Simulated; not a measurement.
**Gradients around a point defect in GaN with Mg replacing Ga**

Defect: Mg replacing Ga, cell charge -1, 48 atoms; a supercell of GaN (wurtzite type, P6_3mc) built from a COD entry (the entry's cell lengths or inner coordinates differ somewhat from later room-temperature determinations), with all atoms left at the host's positions.

```
Mg Ga N
1.0
     6.36000    0.00000    0.00000
    -4.77000    8.26188    0.00000
     0.00000    0.00000   10.33200
Mg Ga N
1 23 24
Direct
  0.16667 0.22222 0.00000
  0.16667 0.22222 0.50000
  0.16667 0.55556 0.00000
  0.16667 0.55556 0.50000
  0.16667 0.88889 0.00000
  0.16667 0.88889 0.50000
  0.66667 0.22222 0.00000
  0.66667 0.22222 0.50000
  0.66667 0.55556 0.00000
  0.66667 0.55556 0.50000
  0.66667 0.88889 0.00000
  0.66667 0.88889 0.50000
  0.33333 0.11111 0.25000
  0.33333 0.11111 0.75000
  0.33333 0.44444 0.25000
  0.33333 0.44444 0.75000
  0.33333 0.77778 0.25000
  0.33333 0.77778 0.75000
  0.83333 0.11111 0.25000
  0.83333 0.11111 0.75000
  0.83333 0.44444 0.25000
  0.83333 0.44444 0.75000
  0.83333 0.77778 0.25000
  0.83333 0.77778 0.75000
  0.16667 0.22222 0.18750
  0.16667 0.22222 0.68750
  0.16667 0.55556 0.18750
  0.16667 0.55556 0.68750
  0.16667 0.88889 0.18750
  0.16667 0.88889 0.68750
  0.66667 0.22222 0.18750
  0.66667 0.22222 0.68750
  0.66667 0.55556 0.18750
  0.66667 0.55556 0.68750
  0.66667 0.88889 0.18750
  0.66667 0.88889 0.68750
  0.33333 0.11111 0.43750
  0.33333 0.11111 0.93750
  0.33333 0.44444 0.43750
  0.33333 0.44444 0.93750
  0.33333 0.77778 0.43750
  0.33333 0.77778 0.93750
  0.83333 0.11111 0.43750
  0.83333 0.11111 0.93750
  0.83333 0.44444 0.43750
  0.83333 0.44444 0.93750
  0.83333 0.77778 0.43750
  0.83333 0.77778 0.93750
```

Atoms are numbered from 1 in the order listed; like atoms form one site, named after its first atom.

The defect sits at fractional position (0.1667, 0.2222, 0.0000).

Computed with an electronic-structure code: DFT, PBE, plane waves and PAW, scalar-relativistic, 420 eV cutoff, Γ-centred 4×3×2 k-points, Fermi–Dirac smearing 0.01 eV, cell charge -1.

C_Q = eQV_zz/h, which is 24.18 MHz for Q = 1 b and V_zz = 10²¹ V/m²; η = (V_xx − V_yy)/V_zz.

Moments used: Q(25Mg) = 199.4 mb; Q(14N) = 20.44 mb; Q(69Ga) = 171.0 mb.

The last gradient column comes from a run on the pure host: its own cell of 4 atoms at the same lattice, PBE, 12×12×7 k-points, atoms as given. Small differences can come from the two k-meshes. Its pressure is 7 GPa.

(1) List the sites by distance from the defect with their parameters.

Answers

(1) The run is not spin-polarised.

```json
{"site": "Mg", "atoms alike": "1", "distance (Å)": "0.00", "V_zz (10²¹ V/m²)": "0.065", "η": "0.22", "C_Q (MHz)": "0.314", "V_zz (η) in the pure host": "Ga -0.24 (0.00)"}
{"site": "N25", "atoms alike": "1", "distance (Å)": "1.94", "V_zz (10²¹ V/m²)": "-3.94", "η": "0.04", "C_Q (MHz)": "-1.95", "V_zz (η) in the pure host": "0.071 (0.00)"}
{"site": "N40", "atoms alike": "1", "distance (Å)": "1.95", "V_zz (10²¹ V/m²)": "-4.16", "η": "0.09", "C_Q (MHz)": "-2.05", "V_zz (η) in the pure host": "0.071 (0.00)"}
{"site": "N44", "atoms alike": "1", "distance (Å)": "1.95", "V_zz (10²¹ V/m²)": "-4.40", "η": "0.10", "C_Q (MHz)": "-2.18", "V_zz (η) in the pure host": "0.071 (0.00)"}
{"site": "N38", "atoms alike": "1", "distance (Å)": "1.95", "V_zz (10²¹ V/m²)": "-4.41", "η": "0.11", "C_Q (MHz)": "-2.18", "V_zz (η) in the pure host": "0.071 (0.00)"}
{"site": "Ga15", "atoms alike": "1", "distance (Å)": "3.17", "V_zz (10²¹ V/m²)": "-1.49", "η": "0.24", "C_Q (MHz)": "-6.14", "V_zz (η) in the pure host": "-0.24 (0.00)"}
{"site": "Ga16", "atoms alike": "1", "distance (Å)": "3.17", "V_zz (10²¹ V/m²)": "-1.99", "η": "0.29", "C_Q (MHz)": "-8.24", "V_zz (η) in the pure host": "-0.24 (0.00)"}
{"site": "Ga19", "atoms alike": "1", "distance (Å)": "3.17", "V_zz (10²¹ V/m²)": "-1.37", "η": "0.28", "C_Q (MHz)": "-5.67", "V_zz (η) in the pure host": "-0.24 (0.00)"}
{"site": "Ga20", "atoms alike": "1", "distance (Å)": "3.17", "V_zz (10²¹ V/m²)": "-2.10", "η": "0.26", "C_Q (MHz)": "-8.67", "V_zz (η) in the pure host": "-0.24 (0.00)"}
{"site": "Ga13", "atoms alike": "1", "distance (Å)": "3.17", "V_zz (10²¹ V/m²)": "-1.37", "η": "0.26", "C_Q (MHz)": "-5.65", "V_zz (η) in the pure host": "-0.24 (0.00)"}
{"site": "Ga14", "atoms alike": "1", "distance (Å)": "3.17", "V_zz (10²¹ V/m²)": "-2.11", "η": "0.25", "C_Q (MHz)": "-8.74", "V_zz (η) in the pure host": "-0.24 (0.00)"}
{"site": "Ga5", "atoms alike": "1", "distance (Å)": "3.18", "V_zz (10²¹ V/m²)": "-1.47", "η": "0.47", "C_Q (MHz)": "-6.08", "V_zz (η) in the pure host": "-0.24 (0.00)"}
{"site": "Ga8", "atoms alike": "1", "distance (Å)": "6.07", "V_zz (10²¹ V/m²)": "-0.67", "η": "0.30", "C_Q (MHz)": "-2.76", "V_zz (η) in the pure host": "-0.24 (0.00)"}
{"site": "N41", "atoms alike": "1", "distance (Å)": "6.64", "V_zz (10²¹ V/m²)": "-0.063", "η": "0.62", "C_Q (MHz)": "-0.031", "V_zz (η) in the pure host": "0.071 (0.00)"}
```

The nearest sites are listed, then the nearest (where missing) and the farthest of each element: 14 of 48 sites, with |V_zz| up to 1.79 on the others.

Against the pure host, among the host's own atoms, the gradient tensor moves most on N38 at 1.95 Å, by 4.38 along its most changed direction (V_zz from 0.071 to -4.41, now along another axis); on N41, the farthest listed (6.64 Å), it moves by 0.13. On N40, N44, N38, Ga15, Ga19, Ga13 and Ga5 the largest value lies along another axis than in the host, so the two V_zz can't be compared directly. On N25 and N41 the defect's part outweighs the host's, and V_zz turns sign along the same axis.

The impurity has 4 N at 1.94–1.95 Å.

The defect repeats with the cell of 48 atoms, so it feels its images. Ga8 and N41 lie about as near to a second image as to the first, so V_zz and η there (zeros too) aren't those beside a lone defect. The shape of the repeated cell lowers the symmetry of the defect's site from 3m to 1, so η and the spread among like neighbours partly reflect the cell. A uniform background compensates the cell's charge. The cell keeps the host's lattice, and with the defect in it the PBE pressure is 7 GPa (in a charged cell this depends on the convention for the mean potential). The neighbours have not yet relaxed around the defect (largest force 1.8 eV/Å), and relaxing can change the values around it severalfold.

Hardware: 4 threads of AMD EPYC 7B13 (Zen 3) (x86_64; 8 cores open to the job, memory cap 8.0 GiB, no GPU), a shared host with a load of 0.1 a core. Wall time 76 s, CPU time 4.9 min, peak memory 3.6 GiB.
